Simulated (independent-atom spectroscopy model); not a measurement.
## Microprobe k-ratios of SrMgSn

Material: SrMgSn, density 4.35 g/cm³ (from a cell in the Crystallography Open Database). k-ratios are calculated against notional pure-element standards by Monte Carlo with 8000 tracks; absorption is included, secondary fluorescence is not, and H to Be give no line.

Input settings:

```yaml
task: "epma"
elements: ["Sr", "Mg", "Sn"]
counts: [1, 1, 1]
density: 4.35   # g/cm^3
beam_energy: 20.0   # keV
take_off_angle: 40   # deg
```

Beam 20 keV at normal incidence, take-off angle 40°.

| line | mass share (%) | k-ratio | k / mass fraction | escaping fraction | mean depth (nm) |
| --- | --- | --- | --- | --- | --- |
| Sr Lα | 38.0 | 0.282 | 0.74 | 0.52 | 670 |
| Mg Kα | 10.5 | 0.0517 | 0.49 | 0.32 | 690 |
| Sn Lα | 51.5 | 0.446 | 0.87 | 0.77 | 620 |

Run: 1.0 s of CPU time on 1 thread of Intel(R) Xeon(R) Processor @ 2.60GHz (shared host), peak memory 0.87 GiB. The time includes the standards where they had not yet been cached.
